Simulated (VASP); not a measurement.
CsAu:

```
CELL_PARAMETERS angstrom
4.25800 0.00000 0.00000
0.00000 4.25800 0.00000
0.00000 0.00000 4.25800
ATOMIC_POSITIONS crystal
Cs 0.50000 0.50000 0.50000
Au 0.00000 0.00000 0.00000
```

```yaml
Program: VASP 6.6.1
Task: relaxation of cell and atoms
Functional: PBEsol
Potentials_or_basis: VASP PAW PBE potentials, release 64 (Cs_sv, Au)
Cutoff: 600 eV
k_mesh: 6 × 6 × 6
Occupations: gaussian, width 0.02 eV
Spin: no spin polarisation
```

At the start: pressure -0.8 GPa; volume 38.60 Å³/atom.

Q: Where does the relaxation end?

A: Over 4 steps the energy falls by 6.0 meV/atom and the volume is 36.31 Å³/atom (-5.9 %); space group Pm-3m (No. 221, to 0.05 Å).

Step by step:
```
step  energy change (eV)  largest force (eV/Å)  pressure (GPa)  volume (Å³)
   1              0.0000                0.0000           -0.78        77.20
   2             -0.0082                0.0000           -0.46        75.11
   3             -0.0119                0.0000           -0.06        72.92
   4             -0.0120                0.0000            0.01        72.61
```

Final structure:
```cif
data_structure
_symmetry_space_group_name_H-M 'P 1'
_symmetry_Int_Tables_number 1
_cell_length_a 4.1719
_cell_length_b 4.1719
_cell_length_c 4.1719
_cell_angle_alpha 90.000
_cell_angle_beta 90.000
_cell_angle_gamma 90.000
_cell_volume 72.61
loop_
_atom_site_label
_atom_site_type_symbol
_atom_site_fract_x
_atom_site_fract_y
_atom_site_fract_z
_atom_site_occupancy
Cs1 Cs 0.50000 0.50000 0.50000 1
Au1 Au 0.00000 0.00000 0.00000 1
```

Caveat: the PAW data sets were made with another functional, which shifts forces and pressure a little.

Time and hardware: the PBEsol cell relaxation behind this (2 atoms in its input) took 27 s of wall time on one MPI rank of Intel Xeon 6975P-C (Granite Rapids). The command was `mpirun -np 1 vasp_std > vasp.out`. The host was shared, so the time is rough.
